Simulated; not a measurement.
**LaI: pressure against volume, fitted**

```
CELL_PARAMETERS angstrom
3.92920 0.00000 0.00000
-1.96460 3.40279 0.00000
0.00000 0.00000 9.71200
ATOMIC_POSITIONS crystal
La 0.00000 0.00000 0.00000
La 0.00000 0.00000 0.50000
I 0.33333 0.66667 0.25000
I 0.66667 0.33333 0.75000
```

Atom numbers follow the list: La1, La2, I3, I4.

The cell is COD entry 4343902, as deposited and not checked against the literature; nothing was relaxed.

Spin–orbit coupling is left out, though it moves levels of the heavy atoms by tenths of an eV or more.

These are results of an electronic-structure code, DFT, PBEsol, all-electron LAPW, scalar-relativistic, not measurements.

Numerical set-up: a Γ-centred 8×8×3 k mesh, Fermi–Dirac smearing of 0.02 eV, basis error target 1 meV/atom, no spin polarisation.

The cell is scaled evenly. Fractional coordinates are held (clamped ions).

| V (Å³/atom) | P (GPa) |
| --- | --- |
| 30.515 | 1.27 |
| 31.164 | 0.13 |
| 31.814 | -0.88 |
| 32.138 | -1.34 |
| 32.463 | -1.77 |
| 32.788 | -2.18 |
| 33.112 | -2.56 |
| 34.411 | -3.87 |

(1) Fit a third-order Birch–Murnaghan curve to the pressures.

(2) Predict the pressure at the withheld volume, 33.761 Å³/atom.

Answers

(1) P = (3B0/2)(y^(7/2) − y^(5/2))[1 + (3/4)(B0′ − 4)(y − 1)] with y = (V0/V)^(2/3) fits within 0.01 GPa for V0 = 31.243 Å³/atom, B0 = 50.8 GPa and B0′ = 4.94.

(2) There y = 0.9496, so the fit gives -3.26 GPa; the run gave -3.25 GPa.

Cost: 9 timed runs behind this (inputs of 4 atoms) took 18 to 38 s of wall time each (median 31 s), on one thread of Arm Neoverse V2 or Intel Xeon 6975P-C (Granite Rapids). Launch command: `dft run input.yaml --threads 1 --pin off --max-ram 4096MiB --backend cpu --events-out ev --progress --plain --runs-dir out`. The hosts were shared, so the times are rough. The program was a development build.
